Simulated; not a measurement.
Consider a crystal of In₂GaAs₃ in space group R-3m (No. 166), with In on 6c; Ga on 3a; As on 9e.

Level of theory: DFT PBE, scalar-relativistic, plane waves, PAW. Cutoff 420 eV, Γ-centred mesh, Gaussian smearing, no spin polarisation.

Formation energies are uncorrected and refer to the elements' standard structures at the same level.

Question: Predict the relaxed structure.

Answer:

Space group R-3m:H (No. 166). a = 5.754 Å, b = 5.754 Å, c = 16.106 Å, α = 90.00°, β = 90.00°, γ = 120.00°
```csv
atom,site,symmetry,x,y,z
In,6c,3m,0.0000,0.0000,0.8160
Ga,3a,-3m,0.0000,0.0000,0.0000
As,9e,.2/m,0.5000,0.0000,0.0000
```

In has 3 As at 2.92 Å, 1 Ga at 2.96 Å and 3 In at 3.37 Å; Ga has 6 As at 2.88 Å and 2 In at 2.96 Å; As has 2 Ga at 2.88 Å, 4 As at 2.88 Å and 2 In at 2.92 Å. Another local minimum with the same sites may exist.

Question: Where does its energy lie, and is it a metal?

Answer: The energy over the elements is +0.20 eV/atom and the gap on the 12×12×12 mesh of the 6-atom cell is 0 eV (a metal). The separate elements lie lower, so it is unstable against them.

The last run used Gaussian smearing of 0.10 eV. The reference form of As is held partly by dispersion forces, which this level lacks. Symmetry constrained the relaxation, so the result can be a saddle point. Another cell of In2GaAs3 relaxed alike, in I-4m2 (a Materials Project cell), lies 0.46 eV/atom lower, so this cell isn't the stable form at this level.

Wall times with 6 atoms in the input, where recorded: PBE single point, 1.9 s; PBE cell relaxation (4 runs), 28 s to 4.5 min each. They ran on one thread of Intel Xeon 6975P-C (Granite Rapids). Launch command: `dft run input.yaml --threads 1 --pin off --max-ram 2560MiB --backend cpu --events-out ev --progress --plain --runs-dir out`. Each time covers all that its run computed. The hosts were shared with other jobs. The program was a development build.
